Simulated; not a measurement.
YbP:

```
CELL_PARAMETERS angstrom
0.00000 2.77575 2.77575
2.77575 0.00000 2.77575
2.77575 2.77575 0.00000
ATOMIC_POSITIONS crystal
Yb 0.50000 0.50000 0.50000
P 0.00000 0.00000 0.00000
```

Base run:

* Program: an electronic-structure code
* Functional: PBEsol
* Potentials or basis: built-in PAW
* Cutoff: 420 eV (not typed: the program's choice for these potentials)
* k mesh: 8 × 8 × 8
* Occupations: fermi-dirac, width 0.05 eV
* Spin: collinear spin, ferromagnetic start
* Starting moments: [1.0, 0.0] μB
* Hubbard terms: Yb f U = 1 eV

Its results: band gap on the k mesh none (metal or under the smearing width); pressure -0.8 GPa; net moment 0.00 μB per cell.

Question: The run is repeated on the same cell with these changes: hubbard terms from Yb f U = 1 eV to none; hubbard projectors from ortho-atomic (the default) to none. What comes out?

Answer: Band gap on the k mesh none (metal or under the smearing width); pressure -1.3 GPa; net moment 0.00 μB per cell.

Caveats: spin-orbit coupling is left out, which moves the levels of the heavy elements; the PAW data sets come from PBE, with cores solved anew for the run's functional, which leaves a small shift of forces and pressure; the starting moments weren't kept; the magnetic or orbital state may not be the lowest (some runs); without U or exact exchange the f levels are misplaced, which can close gaps and shift moments and volumes (some runs).

Cost: of two timed runs behind this (inputs of 2 atoms), the shorter took 6.7 s of wall time and the longer 9.8 s, on 2 threads of Arm Neoverse V1. Launch command: `dft run input.yaml --threads 2 --pin off --max-ram 5632MiB --backend cpu --events-out ev --progress --plain --runs-dir out`. The hosts were shared, so the times are rough. The program was a development build.
